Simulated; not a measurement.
The system is EuSi2Pd2.

```xyz
5
Lattice="-2.1184 2.1184 4.9764 2.1184 -2.1184 4.9764 2.1184 2.1184 -4.9764" Properties=species:S:1:pos:R:3 pbc="T T T"
Eu    0.0000    0.0000    0.0000
Pd    0.0000    2.1184    2.4882
Pd    2.1184    0.0000    2.4882
Si    0.0000    0.0000    3.7666
Si    0.0000    0.0000    6.1861
```

The cell is a database's computed one.

* Program: an electronic-structure code
* Task: relaxation of cell and atoms
* Functional: PBEsol
* Potentials or basis: built-in PAW
* Cutoff: 420 eV (not typed: the program's choice for these potentials)
* k mesh: 9 × 9 × 9
* Occupations: fermi-dirac, width 0.05 eV
* Spin: collinear spin, ferromagnetic start
* Starting moments: [7.0, 0.0, 0.0, 0.0, 0.0] μB

At the start: volume 17.87 Å³/atom.

Question: How do energy, volume and symmetry change on relaxing?

Answer: It ends after 5 steps and the volume is 17.26 Å³/atom (-3.4 %); space group I4/mmm (No. 139, to 0.05 Å); moment 6.79 μB per cell.

Step by step:
| step | energy change (eV) | largest force (eV/Å) | volume (Å³) |
| --- | --- | --- | --- |
| 1 | 0.0000 | 0.0662 | 89.33 |
| 2 | -0.0394 | 0.0934 | 85.91 |
| 3 | -0.0404 | 0.0359 | 86.31 |
| 4 | -0.0405 | 0.0076 | 86.28 |
| 5 | -0.0395 | 0.0078 | 86.28 |

Final structure:
```xyz
5
Lattice="-2.0831 2.0831 4.9710 2.0831 -2.0831 4.9710 2.0831 2.0831 -4.9710" Properties=species:S:1:pos:R:3 pbc="T T T"
Eu    0.0000    0.0000    0.0000
Pd    0.0000    2.0831    2.4855
Pd    2.0831    0.0000    2.4855
Si    0.0000    0.0000    3.7775
Si    0.0000    0.0000    6.1645
```

Caveat: the plane-wave basis is chosen anew once the cell has moved, so the energies of steps on either side of that aren't comparable; without U or exact exchange the f levels are misplaced, which can close gaps and shift moments and volumes; the PAW data sets come from PBE, with cores solved anew for the run's functional, which leaves a small shift of forces and pressure.

The PBEsol cell relaxation behind this (5 atoms in its input) took 2.4 min (wall time) on 2 threads of Arm Neoverse V1, with a peak memory of 0.7 GiB. The command was `dft run input.yaml --threads 2 --pin off --max-ram 5632MiB --backend cpu --events-out ev --progress --plain --runs-dir out`. The host was shared with other jobs. The program was a development build.
